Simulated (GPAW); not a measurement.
Wanted: an ASE script for a GPAW 26.7.0 run.

| Quantity | Value |
| --- | --- |
| Task | relaxation of cell and atoms |
| Functional | PBEsol |
| Potentials or basis | PAW data sets generated in the run's folder for this functional |
| Cutoff | 800 eV |
| Basis | pw |
| k mesh | 9 × 9 × 9 |
| Occupations | fermi-dirac, width 0.05 eV |
| Spin | collinear spin, ferromagnetic start |
| Starting moments | [1.0, 0.0] μB |
| Target pressure | 20 GPa |
| Maxiter | 150 |
| Optimizer | BFGS |
| Fmax | 0.02 eV/Å |
| Max steps | 60 |
| Target pressure | 20 GPa |
| Convergence | density=1e-05 forces=0.0001 |

The system is NiO.

```
Ni O
1.0
     0.00000    2.08590    2.08590
     2.08590    0.00000    2.08590
     2.08590    2.08590    0.00000
Ni O
1 1
Cartesian
  0.0000 0.0000 0.0000
  2.0859 2.0859 2.0859
```

The input as run:

run.py

```python
from ase import Atoms
from ase.filters import FrechetCellFilter
from ase.io import write
from ase.optimize import BFGS
from ase.units import GPa
from gpaw import GPAW, PW, setup_paths

setup_paths.insert(0, '.')

atoms = Atoms(['Ni', 'O'],
              cell=[[0.0, 2.0859016414, 2.0859016414],
                    [2.0859016414, 0.0, 2.0859016414],
                    [2.0859016414, 2.0859016414, 0.0]],
              scaled_positions=[[0.0, 0.0, 0.0],
                                [0.5, 0.5, 0.5]],
              pbc=True)
atoms.set_initial_magnetic_moments([1.0, 0.0])

calc = GPAW(mode=PW(800),
            xc='PBEsol',
            kpts={'size': (9, 9, 9), 'gamma': True},
            occupations={'name': 'fermi-dirac', 'width': 0.05},
            nbands=22,
            convergence={'density': 1e-05, 'forces': 0.0001},
            maxiter=150,
            txt='gpaw.txt')
atoms.calc = calc
opt = BFGS(FrechetCellFilter(atoms, scalar_pressure=20 * GPa), trajectory='relax.traj', logfile='-')
done = opt.run(fmax=0.02, steps=60)
calc.write('gs.gpw')
write('result.traj', atoms)
print('Converged:', done)
print('Cell:', atoms.cell.cellpar().round(4))
print('Volume:', round(atoms.get_volume(), 4))
print(atoms.get_scaled_positions().round(5))
```

Potentials or basis: PAW data sets generated in the run's folder for this functional, pw.

Launch:

```bash
$ gpaw-setup -f PBEsol Ni O
$ OMP_NUM_THREADS=1 python run.py
```

It gave:

The relaxed volume is 8.22 Å³/atom, the relaxed cell is a = 2.854 Å, b = 2.854 Å, c = 2.854 Å, α = 60.00°, β = 60.00°, γ = 60.00° and the space group after relaxing (to 0.05 Å) is Fm-3m (No. 225). The energy change on relaxing (the enthalpy is what falls) is +34.2 meV/atom. The ionic steps are 5. The pressure after relaxing is 20.0 GPa, the band gap on the k mesh is none (metal or under the smearing width) and the net moment is 0.93 μB per cell. The site moments are Ni +0.79; O +0.10 μB.

Caveat: each step starts from the last one's moments, so a moment once lost doesn't come back; the stock nickel data set gives pressures a few GPa off other programs; the real-space grid changes only in steps as the cell moves; a cell with one magnetic atom can't hold antiferromagnetic order, which such compounds often take; semilocal functionals often make such compounds metallic where correlation or magnetic order opens a gap, which also shifts bond lengths.

It took 2.6 min on 1 thread of Arm Neoverse V1, on a shared host, peak memory 0.26 GiB.
